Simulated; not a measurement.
# V2O5 — O-17 NMR of the central transition

Cell: an entry of the Crystallography Open Database (COD), ions relaxed with PBE at fixed cell.

Space group Pmmn:1 (No. 59); a = 3.5450, b = 11.4980, c = 4.3450 Å.

```
site  Wyckoff  site symmetry       x       y       z
   V       4e            m..  0.0000  0.1485  0.8845
  O5       4e            m..  0.0000  0.3191  0.0053
  O9       2a            mm2  0.0000  0.0000  0.9958
 O11       4e            m..  0.0000  0.1450  0.5198
```

One atom of each set is listed.

Method: Kohn–Sham DFT, PBE, plane waves and PAW (field gradients read without the response of the frozen cores, which leaves them typically 4 to 6 % off), scalar-relativistic, 420 eV cutoff, Γ-centred 6×2×5 k-points, Fermi–Dirac smearing 0.02 eV.

O-17 has I = 5/2 and Q = -25.58 mb (Pyykkö 2018); at 21.1 T its Larmor frequency is ν₀ = 121.8 MHz. Only the quadrupole interaction is simulated: positions count from each site's isotropic chemical shift, and J coupling is left out, as are shift anisotropy and dipolar coupling, which fast spinning averages.

Problem. Simulate the second-order pattern (fast magic-angle spinning, Gaussian broadening 0.05 kHz) of site O5 (3 V at 1.87–2.03 Å).

Solution. The calculation gives C_Q = 3.16 MHz and η = 0.71, so ν_Q = 0.474 MHz and the centre of gravity lies at -4.73 ppm (-0.576 kHz).

```json
{"offset (kHz)": "-1.399", "height": "0"}
{"offset (kHz)": "-1.336", "height": "4"}
{"offset (kHz)": "-1.272", "height": "8"}
{"offset (kHz)": "-1.209", "height": "10"}
{"offset (kHz)": "-1.145", "height": "20"}
{"offset (kHz)": "-1.082", "height": "23"}
{"offset (kHz)": "-1.019", "height": "25"}
{"offset (kHz)": "-0.955", "height": "27"}
{"offset (kHz)": "-0.892", "height": "30"}
{"offset (kHz)": "-0.829", "height": "34"}
{"offset (kHz)": "-0.765", "height": "49"}
{"offset (kHz)": "-0.702", "height": "100"}
{"offset (kHz)": "-0.639", "height": "83"}
{"offset (kHz)": "-0.575", "height": "81"}
{"offset (kHz)": "-0.512", "height": "90"}
{"offset (kHz)": "-0.448", "height": "67"}
{"offset (kHz)": "-0.385", "height": "55"}
{"offset (kHz)": "-0.322", "height": "48"}
{"offset (kHz)": "-0.258", "height": "43"}
{"offset (kHz)": "-0.195", "height": "39"}
{"offset (kHz)": "-0.132", "height": "36"}
{"offset (kHz)": "-0.068", "height": "33"}
{"offset (kHz)": "-0.005", "height": "12"}
{"offset (kHz)": "0.059", "height": "0"}
```

The database entry as given showed forces above 3 eV/Å or a pressure above 30 GPa, though relaxing it moves no atom far.

The run behind this (14 atoms in its input) took 36 s of wall time on one thread of Intel Xeon 6975P-C (Granite Rapids), with a peak memory of 0.62 GiB. The command was `dft run input.yaml --threads 1 --pin off --max-ram 3072MiB --backend cpu --events-out ev --progress --plain --runs-dir out`. The host was shared, and the program was a development build.
